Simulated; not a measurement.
**Levels of theory for PNO (I2_12_12_1)**

All numbers come from a PAW code. The values are computed, spin-unpolarised, and not measurements.

The cell is a 6-atom cell of PNO (I2_12_12_1) from a materials database; cell and atoms were relaxed with r2SCAN. The symmetry is I2_12_12_1 (No. 24, orthorhombic); a = 4.446 Å, b = 4.772 Å, c = 7.024 Å in the conventional setting, 12.42 Å³ an atom. Around P lie 2 N at 1.56 Å and 2 O at 1.60 Å; around N lie 2 P at 1.56 Å; around O lie 2 P at 1.60 Å.

```cif
data_structure
_symmetry_space_group_name_H-M 'I2_12_12_1'
_symmetry_Int_Tables_number 24
_cell_length_a 4.4457
_cell_length_b 4.7721
_cell_length_c 7.0244
_cell_angle_alpha 90.000
_cell_angle_beta 90.000
_cell_angle_gamma 90.000
_cell_volume 149.03
loop_
_atom_site_label
_atom_site_type_symbol
_atom_site_symmetry_multiplicity
_atom_site_Wyckoff_symbol
_atom_site_fract_x
_atom_site_fract_y
_atom_site_fract_z
_atom_site_occupancy
P1 P 4 c 0.50000 0.75000 0.86094 1
N1 N 4 a 0.64458 0.00000 0.75000 1
O1 O 4 b 0.25000 0.87537 0.00000 1
```

Relaxed lattice by functional, symmetry kept:

| functional | k mesh | a (Å) | b (Å) | c (Å) | volume (Å³/atom) |
| --- | --- | --- | --- | --- | --- |
| PBE | 8×8×8 | 4.540 | 4.853 | 7.072 | 12.98 |
| r2SCAN | 8×8×8 | 4.446 | 4.772 | 7.024 | 12.42 |
| PBEsol | 8×8×8 | 4.475 | 4.800 | 7.036 | 12.59 |
| LDA | 8×8×8 | 4.406 | 4.752 | 7.005 | 12.22 |

Gaps on the r2SCAN cell, each the least over its mesh and the special points:
```tsv
level	k mesh	gap (eV)	kind	edges	least direct gap (eV)	rough cost
LDA	8×8×8	5.05	indirect	X → Γ	5.52	21 core-seconds
PBE	8×8×8	5.25	indirect	X → Γ	5.71	26 core-seconds
r2SCAN	8×8×8	5.81	indirect	X → Γ	6.28	40 core-seconds
HSE06	4×4×4	6.74	indirect	X → Γ	7.25	90 core-seconds
DDH-PBE0	4×4×4	8.10	indirect	X → Γ	8.62	2.7 core-minutes
PBE0	4×4×4	7.51	indirect	X → Γ	8.02	90 core-seconds
r2SCAN0	4×4×4	7.84	indirect	X → Γ	8.37	2.6 core-minutes
```
PBE: smearing of 0.02 eV; the others have fixed occupations.
Wave cutoffs: 420 eV, 500 eV (r2SCAN, r2SCAN0).
Costs come from shared machines and give only the order; PBE's includes the band path. The runs had 4 threads of Arm Neoverse V2, on a shared host.

The HSE06 gap is indirect, 6.74 eV (X to Γ), below the direct gap of 7.25 eV at Γ.

r2SCAN covers 37 % of the step from PBE to HSE06, while HSE06 needs about 2.3 times r2SCAN's rough cost (on a coarser mesh). Among these functionals the gap stays indirect.

r2SCAN (ground state on 6×6×6): The electronic dielectric tensor ε∞ is 2.82, 3.30 and 3.01 along x, y and z. Born charges, averaged over directions: P +4.14, N -2.18, O -1.96 e. PBE (ground state on 6×6×6): The electronic dielectric tensor ε∞ is 2.93, 3.47 and 3.15 along x, y and z. Born charges, averaged over directions: P +4.14, N -2.18, O -1.96 e.
